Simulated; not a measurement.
**Two runs on YZn**

Structure from Materials Project entry mp-2516 (possibly hypothetical), not relaxed further.

First run: DFT, PBE, all-electron LAPW, scalar-relativistic.

Command: `dft run input.yaml --threads 1 --pin off --max-ram 2048MiB --backend cpu --events-out ev --progress --plain --runs-dir out` The run took about 14 s on 1 thread of a shared machine.

```yaml
crystal:
  lattice:
    - [3.56236652, 0.0, 0.0]
    - [0.0, 3.56236652, 0.0]
    - [0.0, 0.0, 3.56236652]
  atoms:
    - { symbol: "Y", position: [0.0, 0.0, 0.0] }
    - { symbol: Zn, position: [0.5, 0.5, 0.5] }
kpoints:
  mp_grid: { grid: [10, 10, 10] }
  band_path:
    path:
      - [0.0, 0.0, 0.0]
      - [0.0, 0.5, 0.0]
      - [0.5, 0.5, 0.0]
      - [0.0, 0.0, 0.0]
      - [0.5, 0.5, 0.5]
      - [0.0, 0.5, 0.0]
      - [0.5, 0.5, 0.5]
      - [0.5, 0.5, 0.0]
    npoints: 5
scf:
  occupations: { method: fermi_dirac, width: 0.05 }
hamiltonian:
  xc: pbe
  pseudopotentials: { kind: all_electron, lapw: { basis_error: 0.0005 } }
output:
  forces: true
  stress: true
  eigenvalues: true
```

Result: converged; pressure 0.88 GPa; 10 SCF iterations.

Spin polarisation is left out, and whether a magnetic state lies lower isn't shown here.

The input is then changed:

```diff
@@ -21,7 +21,7 @@
     npoints: 5
 scf:
-  occupations: { method: fermi_dirac, width: 0.05 }
+  occupations: { method: methfessel_paxton, width: 0.025 }
 hamiltonian:
-  xc: pbe
+  xc: lda
   pseudopotentials: { kind: all_electron, lapw: { basis_error: 0.0005 } }
 output:
```

Problem. Predict the outcome of the changed run.

Solution. It converged; pressure -4.65 GPa; 10 SCF iterations.
